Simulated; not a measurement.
Lattice dynamics at Γ of ZnO (F-43m)

Perturbation theory with PBEsol on the PBEsol cell, ground state and force constants on an 8×8×8 mesh. Calculated for a static, non-magnetic cell.

Space group F-43m (No. 216), cubic; conventional cell a = 4.549 Å, 11.76 Å³ an atom. Zn is surrounded by 4 O at 1.97 Å; O is surrounded by 4 Zn at 1.97 Å.

```
Zn O
1.0
     0.00000    2.27435    2.27435
     2.27435    0.00000    2.27435
     2.27435    2.27435    0.00000
Zn O
1 1
Cartesian
  0.0000 0.0000 0.0000
  1.1372 1.1372 1.1372
```

Optical modes without the longitudinal term:
```json
{"ω (cm⁻¹)": "381", "degeneracy": "3", "IR intensity, summed over the level ((D/Å)²/amu)": "24.75"}
```

The optical mode at Γ lies at 381 cm⁻¹ without the longitudinal term. With the long-range field the highest mode reaches 527 cm⁻¹. By the program's warning the force constants, and with them frequencies and ε⁰, aren't converged on this mesh.

The electronic dielectric tensor ε∞ is 5.64 in all directions. With the ions relaxed, ε⁰ is 10.8 in all directions. Born charges, averaged over directions: Zn +2.14, O -2.14 e.

With one polar mode in a cubic crystal the Lyddane-Sachs-Teller relation applies: (ω_LO/ω_TO)² = (526.8/380.8)² = 1.914, and ε⁰/ε∞ = 10.799/5.641 = 1.914. The refractive index √ε∞ is 2.38.

For comparison, on the r2SCAN cell the mean ε∞ is 4.51 with r2SCAN (ground state on 8×8×8; least gap 1.13 eV), 5.35 with PBE (ground state on 8×8×8; least gap 0.70 eV).

Time and hardware: 8 timed runs behind this took 1.5 to 28 s of wall time each (median 5.1 s), on 2 threads of Arm Neoverse V1. For example: PBE band structure (2 atoms), 1.5 s; r2SCAN single point (2 atoms), 2.5 s; PBE relaxation (2 atoms), 2.5 s; PBEsol relaxation (2 atoms), 4.6 s; r2SCAN relaxation (2 atoms), 5.6 s; PBEsol phonon run, 16 s. The times give a sense of scale, and aren't a controlled comparison. The hosts were shared with other jobs. The program was a development build.
